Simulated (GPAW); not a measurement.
ScAs in GPAW: convergence with bands over the usual count

Input of the first run (bands over the usual count 0.72); the others differ in this setting and in those tied to it:

File run.py:

```python
from ase import Atoms
from ase.dft.bandgap import bandgap
from ase.io import write
from ase.units import GPa
from gpaw import GPAW, PW

atoms = Atoms(['As', 'Sc'],
              cell=[[0.0, 2.732, 2.732],
                    [2.732, 0.0, 2.732],
                    [2.732, 2.732, 0.0]],
              scaled_positions=[[0.5, 0.5, 0.5],
                                [0.0, 0.0, 0.0]],
              pbc=True)

calc = GPAW(mode=PW(600),
            xc='PBE',
            kpts={'size': (8, 8, 8), 'gamma': True},
            occupations={'name': 'fermi-dirac', 'width': 0.05},
            nbands=13,
            convergence={'density': 1e-05, 'energy': 1e-05},
            maxiter=100,
            txt='gpaw.txt')
atoms.calc = calc
energy = atoms.get_potential_energy()
forces = atoms.get_forces()
stress = atoms.get_stress()
calc.write('gs.gpw')
write('result.traj', atoms)
print(f'Energy: {energy:.6f} eV')
print('Forces (eV/A):')
print(forces.round(4))
print('Stress (GPa):', (stress / GPa).round(3))
print('Fermi level:', round(calc.get_fermi_level(), 4), 'eV')
print(f'Gap: {bandgap(calc)[0]:.4f} eV, direct: {bandgap(calc, direct=True)[0]:.4f} eV')
```

Potentials or basis: GPAW PAW data sets (gpaw-data 1.2.1), pw.

Launch:

```bash
$ OMP_NUM_THREADS=1 python run.py
```

Hardware: 1 thread of Arm Neoverse V1 (shared host).

| bands over the usual count | energy less the tightest run, at zero smearing (meV/atom) | SCF cycles | CPU time (s) | peak memory (GiB) |
| --- | --- | --- | --- | --- |
| 0.72 | 0.00 | 11 | 15 | 0.15 |
| 0.8 | 0.00 | 11 | 16 | 0.15 |
| 0.9 | 0.00 | 9 | 16 | 0.16 |
| 1 | 0.00 | 9 | 17 | 0.16 |
| 1.3 | 0.00 | 9 | 21 | 0.16 |
| 1.7 | 0.00 | 9 | 27 | 0.16 |
| 2.5 | 0.00 | 9 | 39 | 0.17 |

Against the tightest run, the energy stays within 1 meV/atom from 0.72 on. The tightest run that finished is the yardstick and may itself not be fully converged.
